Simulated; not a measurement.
Input and command of a plane-wave DFT calculation:

```yaml
crystal:
  lattice:
    - [6.862187884, 0.0, 0.0]
    - [0.0, 6.862187884, 0.0]
    - [0.0, 0.0, 4.4013024729]
  atoms:
    - { symbol: Ca, position: [0.0, 0.0, 0.0] }
    - { symbol: Ca, position: [0.5, 0.5, 0.5] }
    - { symbol: Br, position: [0.8029475226, 0.1970524774, 0.5] }
    - { symbol: Br, position: [0.6970524774, 0.6970524774, 0.0] }
    - { symbol: Br, position: [0.3029475226, 0.3029475226, 0.0] }
    - { symbol: Br, position: [0.1970524774, 0.8029475226, 0.5] }
basis:
  ecutwfc: 420
kpoints:
  mp_grid: { grid: [4, 4, 6] }
hamiltonian:
  xc: pbe
scf:
  occupations: { method: gaussian, width: 0.05 }
output:
  forces: true
  stress: true
  eigenvalues: true
  write_density: true
  write_potential: true
  elf: true
  volumetric_format: npy
```

```bash
dft run input.yaml --threads 1 --pin off --max-ram 2560MiB --backend cpu --events-out ev --progress --plain --runs-dir out
```

Processor: Arm Neoverse V1, 1 thread, on a host shared with other jobs.

Task: How long does it run, and how much memory does it take?

Result: About 13 s on 1 thread of Arm Neoverse V1, on a shared host, peak memory 0.43 GiB. It solves 30 bands at 24 k points (the mesh reduced by the symmetry that the task leaves, which can be less than the crystal's) with about 4059 plane waves, in 7 SCF iterations.
